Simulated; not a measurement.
A plane-wave DFT run (scalar-relativistic PAW potentials unless the input names others): input and command.

```yaml
crystal:
  lattice:
    - [1.6080291515, 0.9283960635, 2.44928741]
    - [-1.6080291515, 0.9283960635, 2.44928741]
    - [0.0, -1.856792127, 2.44928741]
  atoms:
    - { symbol: Cd, position: [0.0, 0.0, 0.0] }
basis:
  ecutwfc: 500
kpoints:
  mp_grid: { grid: [18, 18, 18] }
hamiltonian:
  xc: r2scan
  pseudopotentials: { kind: nc }
scf:
  occupations: { method: gaussian, width: 0.15 }
  max_iter: 100
output:
  forces: true
  eigenvalues: true
  stress: true
magnetization:
  spin_polarized: true
  spin_orbit: true
```

```bash
dft run input.yaml --threads 1 --pin off --max-ram 1228MiB --backend cpu --events-out ev --progress --plain --runs-dir out
```

Task: What will the program do with this input?

Result: The program refuses it, because of spin-orbit coupling on scalar files and without noncollinear: true (magnetization: not typed → {"spin_polarized": true, "spin_orbit": true}; hamiltonian.pseudopotentials: not typed → {"kind": "nc"}). Without those keys it is accepted.

Abridged log:
```
Error: 2 input errors — fix all and re-run
  1. inconsistent input (magnetization.spin_orbit, magnetization.noncollinear): true requires noncollinear: true — spin–orbit coupling acts on 2-spinor wavefunctions; set both flags
  2. inconsistent input (magnetization.spin_orbit, hamiltonian.pseudopotentials.kind): true requires a fully-relativistic hamiltonian.pseudopotentials.kind (nc_fr or paw_fr), or kind: all_electron without datasets and paw, which then solves Dirac's equation on LAPW. paw_fr resolves this project's PAW files (source: dft) by j as it reads them
```